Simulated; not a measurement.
Crystal: Sr3SnO.

```
Sn Sr O
1.0
     5.12000    0.00000    0.00000
     0.00000    5.12000    0.00000
     0.00000    0.00000    5.12000
Sn Sr O
1 3 1
Direct
  0.00000 0.00000 0.00000
  0.50000 0.50000 0.00000
  0.50000 0.00000 0.50000
  0.00000 0.50000 0.50000
  0.50000 0.50000 0.50000
```

Base run:

- Program: an electronic-structure code
- Functional: revPBE
- Potentials or basis: built-in PAW
- Cutoff: 420 eV (not typed: the program's choice for these potentials)
- k mesh: 5 × 5 × 5
- Occupations: fermi-dirac, width 0.05 eV
- Spin: no spin polarisation

Its results: band gap on the k mesh none (metal or under the smearing width); pressure 2.8 GPa.

Q: The run is repeated on the same cell with these changes: functional from revPBE to RPBE. What comes out?

A: Band gap on the k mesh none (metal or under the smearing width); pressure 3.3 GPa.

Caveats: spin-orbit coupling is left out, which moves the levels of the heavy elements; the PAW data sets come from PBE, with cores solved anew for the run's functional, which leaves a small shift of forces and pressure.

Wall times with 5 atoms in the input: RPBE band structure, 17 s; revPBE band structure, 19 s. They ran on 2 threads of Intel Xeon at 2.5 GHz (Skylake/Cascade Lake). The times give a sense of scale, and aren't a controlled comparison. The hosts were shared, and the program was a development build.
